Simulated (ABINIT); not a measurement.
Input of an ABINIT 10.8.3 (patched build) run:

run.abi

```
# Pseudopotentials
pp_dirpath "./"
pseudos "Dy.GGA_PBE-JTH.xml, Al.GGA_PBE-JTH.xml"

# Structure
acell 3*1.0 Angstrom
rprim
     3.5835634000     0.0000000000     0.0000000000
     0.0000000000     3.5835634000     0.0000000000
     0.0000000000     0.0000000000     3.5835634000
ntypat 2
znucl 66 13
natom 2
typat 1 2
xred
     0.5000000000     0.5000000000     0.5000000000
     0.0000000000     0.0000000000     0.0000000000

# Plane-wave basis
ecut 20.0
pawecutdg 40.0

# k points
kptopt 1
ngkpt 8 8 8
nshiftk 1
shiftk 0.0 0.0 0.0

# Exchange and correlation
ixc 11

# Bands and occupations
nband 20
occopt 3
tsmear 0.05 eV

# Spin
nsppol 2
spinat
     0.0000000000     0.0000000000     5.0000000000
     0.0000000000     0.0000000000     0.0000000000

# SCF cycle
nstep 100
tolvrs 1.0e-9

# Output
iomode 3
prtwf 0
prtden 0
prteig 0
prtebands 0
enunit 1
```

Potentials or basis: JTH PAW PBE v2.0.

The run is started by

```sh
$ abinit run.abi > log 2>&1
```

Q: What does it give for the net moment?

A: 0.19 μB per cell.

Q: Predict the band gap on the k mesh.

A: None (metal or under the smearing width).

Caveat: the magnetic or orbital state may not be the lowest; spin-orbit coupling is left out, which moves the levels of the heavy elements; the moment fell far below its start of 5 μB, so a state of higher moment may lie lower in energy; without U or exact exchange the f levels are misplaced, which can close gaps and shift moments and volumes. The state reached can hang on the start; a lower one may exist.

Time and hardware: the PBE single point behind this (2 atoms in its input) took 2.6 min (wall time) on one thread of Arm Neoverse V2. The host was shared with other jobs, which can slow a run.
